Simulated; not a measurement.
**17O NMR of the central transition in RbH4SNO4**

Cell: a computed structure from the Materials Project (it need not be an observed phase), taken as it stands.

Space group Pnma (No. 62); a = 7.6078, b = 6.0910, c = 10.5879 Å.

```
site  Wyckoff  site symmetry       x       y       z
  Rb       4c            .m.  0.8212  0.7500  0.6064
  H5       4c            .m.  0.0338  0.7500  0.2948
  H6       8d              1  0.8797  0.3851  0.8278
  H8       4c            .m.  0.0740  0.2500  0.8461
   S       4c            .m.  0.2336  0.2500  0.0685
   N       4c            .m.  0.9530  0.2500  0.8011
 O29       4c            .m.  0.2268  0.7500  0.4308
 O30       8d              1  0.6871  0.9486  0.8737
 O31       4c            .m.  0.5432  0.2500  0.4103
```

One atom of each set is listed.

Method: Kohn–Sham DFT, r2SCAN, plane waves and PAW, scalar-relativistic, 500 eV cutoff, Γ-centred 3×4×2 k-points, Fermi–Dirac smearing 0.02 eV.

17O has I = 5/2 and Q = -25.58 mb (Pyykkö 2018); at 14.1 T its Larmor frequency is ν₀ = 81.4 MHz. Only the quadrupole interaction is simulated: positions count from each site's isotropic chemical shift, and shift anisotropy, dipolar and J coupling are left out.

Task: Give C_Q, η, the quadrupolar product P_Q = |C_Q|(1 + η²/3)^½, the second-order isotropic shift and the breadth of the pattern (static powder) for each O site.

Result: 

| site | first shell | C_Q (MHz) | η | P_Q (MHz) | δ_QIS (ppm) | breadth (kHz) |
| --- | --- | --- | --- | --- | --- | --- |
| O29 | 1 S at 1.49 Å; also 2 H at 1.76–2.06 Å, 2 Rb at 3.09 Å | -8.06 | 0.11 | 8.08 | -59.0 | 27.3 |
| O30 | 1 S at 1.48 Å; also 1 H at 1.85 Å, 3 Rb at 3.04–3.24 Å | -7.98 | 0.07 | 7.98 | -57.7 | 25.8 |
| O31 | 1 S at 1.47 Å; also 1 Rb at 2.78 Å | -7.86 | 0.04 | 7.86 | -55.9 | 24.6 |

δ_QIS = −(ν_Q²/30ν₀²)[I(I+1) − 3/4](1 + η²/3) × 10⁶ ppm with ν_Q = 3|C_Q|/[2I(2I−1)]; it falls as 1/B₀² in ppm, and the breadth as 1/B₀ in kHz.

At O29, O30 and O31 V_zz points along its bond to S (within 2°) in each case.

The largest force is 0.3 eV/Å, so the atoms aren't at the calculated equilibrium and relaxing them would move these values.

Hardware: 1 thread of Arm Neoverse V2 (aarch64; 8 cores open to the job, memory cap 2.5 GiB, no GPU), a shared host with a load of 0.6 a core. Wall time 2.6 min, CPU time 2.6 min, peak memory 2 GiB.
